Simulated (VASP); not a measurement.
## CaF2 (Fluorite): single point with PBE

Crystal: CaF2 (Fluorite).

```
Ca F
1.0
     0.00000    8.19300    8.19300
     8.19300    0.00000    8.19300
     5.46200    5.46200    0.00000
Ca F
18 36
Direct
  0.00148 0.99973 0.00230
  0.00486 0.99677 0.49768
  0.00271 0.33195 0.99912
  0.00051 0.33482 0.49938
  0.00017 0.66473 0.99885
  0.99844 0.66716 0.50256
  0.33431 0.99905 0.99712
  0.33805 0.99897 0.50003
  0.33452 0.33151 0.98785
  0.33489 0.33257 0.49883
  0.32673 0.67189 0.00380
  0.33199 0.67044 0.50557
  0.66490 0.00238 0.99360
  0.66297 0.00120 0.49880
  0.66489 0.33475 0.99748
  0.66563 0.33252 0.50175
  0.66780 0.66671 0.00320
  0.66859 0.66291 0.50114
  0.24810 0.25525 0.37196
  0.24718 0.25167 0.87238
  0.24860 0.58113 0.37860
  0.25154 0.58009 0.87379
  0.24794 0.91269 0.38226
  0.25123 0.91435 0.87988
  0.58666 0.24760 0.37414
  0.57835 0.24956 0.88058
  0.58414 0.58537 0.37134
  0.57781 0.58449 0.87433
  0.58179 0.91587 0.38105
  0.58501 0.91671 0.87493
  0.91536 0.25096 0.37837
  0.91495 0.24347 0.88337
  0.91437 0.58041 0.37862
  0.91644 0.58671 0.87176
  0.92035 0.91744 0.37315
  0.91159 0.91620 0.87780
  0.07866 0.08549 0.13140
  0.08428 0.08551 0.62253
  0.08199 0.41540 0.12709
  0.08180 0.42064 0.62162
  0.07324 0.75107 0.13177
  0.08504 0.74463 0.63644
  0.41850 0.07843 0.12549
  0.41793 0.08402 0.62119
  0.41759 0.41509 0.12513
  0.41589 0.41397 0.62441
  0.41260 0.75007 0.12493
  0.41380 0.75267 0.62900
  0.74787 0.08462 0.12588
  0.74762 0.08147 0.63013
  0.74546 0.41734 0.12857
  0.75391 0.41871 0.61699
  0.74853 0.74364 0.12808
  0.75122 0.74792 0.62812
```

The cell isn't the ideal one: supercell [3, 3, 2], atoms moved at random, drawn with an rms of 0.05 Å.

```
Program             : VASP 6.6.1
Task                : single point
Functional          : PBE
Potentials or basis : VASP PAW PBE potentials, release 64 (Ca_sv, F)
Cutoff              : 520 eV
k mesh              : 2 × 2 × 3
Occupations         : gaussian, width 0.05 eV
Spin                : no spin polarisation
```

| Quantity | Value |
| --- | --- |
| Pressure | 2.7 GPa |
| Largest force | 0.796 eV/Å |
| Band gap on the k mesh | 7.19 eV |

Forces on the atoms (eV/Å):
```
Ca  -0.004 -0.364 -0.275
Ca   0.529 -0.092 -0.229
Ca   0.321 -0.309 -0.237
Ca  -0.095  0.056 -0.093
Ca   0.275  0.079 -0.156
Ca  -0.058 -0.029 -0.024
Ca   0.123  0.180 -0.087
Ca   0.106 -0.383 -0.132
Ca   0.693  0.389 -0.046
Ca  -0.103 -0.414  0.153
Ca  -0.437  0.359 -0.297
Ca  -0.467 -0.015 -0.180
Ca   0.034  0.521 -0.015
Ca  -0.215  0.339  0.290
Ca   0.107  0.108 -0.006
Ca  -0.166  0.019  0.162
Ca  -0.243 -0.254 -0.218
Ca   0.204 -0.060  0.099
F   -0.261  0.172 -0.082
F   -0.198  0.153 -0.099
F    0.116 -0.078  0.170
F    0.164  0.092  0.036
F   -0.064 -0.112  0.314
F    0.160 -0.275  0.075
F    0.136 -0.070 -0.085
F   -0.182 -0.068  0.218
F    0.197  0.040 -0.336
F   -0.012  0.124  0.122
F   -0.230 -0.058  0.047
F   -0.022 -0.214 -0.221
F   -0.149 -0.054 -0.076
F    0.096 -0.135  0.374
F    0.040 -0.021  0.227
F   -0.109  0.152 -0.234
F    0.081  0.028 -0.164
F   -0.064  0.101  0.189
F   -0.308  0.147  0.267
F   -0.096  0.222 -0.085
F   -0.145 -0.085  0.089
F    0.014  0.214 -0.221
F   -0.223  0.139  0.294
F   -0.111 -0.325  0.193
F    0.140 -0.190 -0.095
F    0.197  0.065 -0.156
F    0.057 -0.087 -0.012
F    0.000  0.011  0.205
F    0.158  0.168  0.177
F   -0.090 -0.037 -0.013
F   -0.120  0.011 -0.102
F   -0.076 -0.133  0.189
F   -0.141  0.035  0.199
F    0.147  0.075 -0.431
F    0.259  0.023  0.301
F    0.034 -0.157  0.017
```

Levels at points of the mesh, in eV from the valence-band top:
```csv
k point,band 212,band 213,band 214,band 215,band 216,band 217,band 218,band 219,band 220,band 221
"(0.00, 0.00, 0.00)",-0.21,-0.19,-0.19,-0.17,-0.09,7.19,8.13,8.18,8.24,8.26
"(0.50, 0.00, 0.00)",-0.23,-0.11,-0.10,-0.08,-0.03,7.81,7.92,8.01,8.17,8.21
"(0.00, 0.50, 0.00)",-0.19,-0.12,-0.10,-0.08,-0.03,7.82,7.90,8.02,8.14,8.23
"(0.50, 0.50, 0.00)",-0.21,-0.19,-0.19,-0.18,0.00,8.01,8.04,8.10,8.15,8.19
```

Wall time 3 min on 1 × NVIDIA H100 80GB with 1 thread of AMD EPYC 7R13 Processor (Zen 3), on a shared host, peak memory 2.3 GiB.

Caveat: an odd mesh through Γ misses points on the zone boundary, where band edges often lie.
